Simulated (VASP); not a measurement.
**HgS: relaxation of cell and atoms with LDA**

The system is HgS.

```
CELL_PARAMETERS angstrom
0.00000 2.92585 2.92585
2.92585 0.00000 2.92585
2.92585 2.92585 0.00000
ATOMIC_POSITIONS crystal
Hg 0.00000 0.00000 0.00000
S 0.75000 0.75000 0.75000
```

Measurements of this composition are mostly on another form, of space group No. 152.

| Item | Value |
| --- | --- |
| Program | VASP 6.6.1 |
| Task | relaxation of cell and atoms |
| Functional | LDA |
| Potentials or basis | VASP PAW LDA potentials, release 64 (Hg, S) |
| Cutoff | 600 eV |
| k mesh | 8 × 8 × 8 |
| Occupations | fermi-dirac, width 0.05 eV |
| Spin | no spin polarisation |
| Further INCAR settings | ALGO = Normal; EDIFF = 1e-06; IBRION = 2; EDIFFG = -0.005; NSW = 40; ISIF = 3 |

```
Relaxed volume                         : 24.77 Å³/atom
Relaxed cell                           : a = 4.123 Å, b = 4.123 Å, c = 4.123 Å, α = 60.00°, β = 60.00°, γ = 60.00°
Space group after relaxing (to 0.05 Å) : F-43m (No. 216)
Energy gained by relaxing              : 0.6 meV/atom
Ionic steps                            : 3
Pressure after relaxing                : 0.0 GPa
Band gap on the k mesh                 : none (metal or under the smearing width)
```

The path:
```csv
step,energy change (eV),largest force (eV/Å),pressure (GPa),volume (Å³)
1,0.0000,0.0000,-0.51,50.09
2,-0.0012,0.0000,0.08,49.51
3,-0.0012,0.0000,0.03,49.55
```

Final structure:
```xyz
2
Lattice="0.0000 2.9152 2.9152 2.9152 0.0000 2.9152 2.9152 2.9152 0.0000" Properties=species:S:1:pos:R:3 pbc="T T T"
Hg    0.0000    0.0000    0.0000
S     4.3727    4.3727    4.3727
```

Levels at points of the mesh, in eV from the Fermi level:
```tsv
k point	band 5	band 6	band 7	band 8	band 9	band 10	band 11	band 12	band 13
(0.00, 0.00, 0.00)	-6.36	-6.36	-0.66	-0.06	-0.06	-0.06	5.81	5.81	5.81
(0.50, 0.00, 0.00)	-6.29	-5.94	-5.76	-1.07	-1.07	1.40	6.56	6.56	6.67
(0.50, 0.50, 0.00)	-6.19	-5.92	-5.05	-2.48	-2.48	3.08	3.12	8.24	10.07
```

It took 37 s on 1 thread of Intel(R) Xeon(R) Platinum 8259CL CPU @ 2.50GHz (Skylake/Cascade Lake), with other jobs on the host, peak memory 0.18 GiB.

Spin-orbit coupling is left out, which matters for the levels of Hg. Zero-point motion and thermal expansion aren't in these numbers.
